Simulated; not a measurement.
Crystal: CuO.

```
Cu O
1.0
     2.87950    0.00000    0.00000
     0.03907    2.87928    0.00000
     0.01750    0.01724    5.17634
Cu O
2 2
Direct
  0.00000 0.50000 0.00000
  0.50000 0.00000 0.50000
  0.99842 0.00167 0.74989
  0.00158 0.99833 0.25011
```

The cell comes from a database or a generator and needn't be the stable form of this composition.

Base run:

```yaml
Program: an electronic-structure code
Functional: LDA
Potentials_or_basis: built-in PAW
Cutoff: 420 eV
Density_cutoff: 1680 eV
k_mesh: 9 × 9 × 5
Occupations: fermi-dirac, width 0.05 eV
Spin: no spin polarisation
Hubbard_terms: Cu d U = 4.5 eV
```

Its results: band gap on the k mesh none (metal or under the smearing width); pressure -6.1 GPa; largest force 0.012 eV/Å.

**Question.** The run is repeated on the same cell with these changes: functional from LDA to r2SCAN; cutoff from 420 eV to 500 eV; density cutoff from 1680 eV to 2000 eV; hubbard terms from Cu d U = 4.5 eV to none; hubbard projectors from ortho-atomic (the default) to none. What comes out?

**Answer.** Band gap on the k mesh none (metal or under the smearing width); pressure -0.7 GPa; largest force 0.012 eV/Å.

Several settings changed at once, so the effect can't be laid on one alone.

Caveats: the run has no spin polarisation; the PAW data sets come from PBE, with cores solved anew for the run's functional, which leaves a small shift of forces and pressure; U without spin polarisation on a metal has little footing (some runs); semilocal functionals often make such compounds metallic where correlation or magnetic order opens a gap, which also shifts bond lengths (some runs).

Not every run made on this cell is shown here.

Wall-clock times with 4 atoms in the input: LDA+U band structure, 14 s on 2 threads of Arm Neoverse V2; r2SCAN band structure, 28 s on 2 threads of Arm Neoverse V1. Launch command: `dft run input.yaml --threads 2 --pin off --max-ram 5632MiB --backend cpu --events-out ev --progress --plain --runs-dir out`. The times give a sense of scale, and aren't a controlled comparison. The hosts were shared, so the times are rough. The program was a development build.
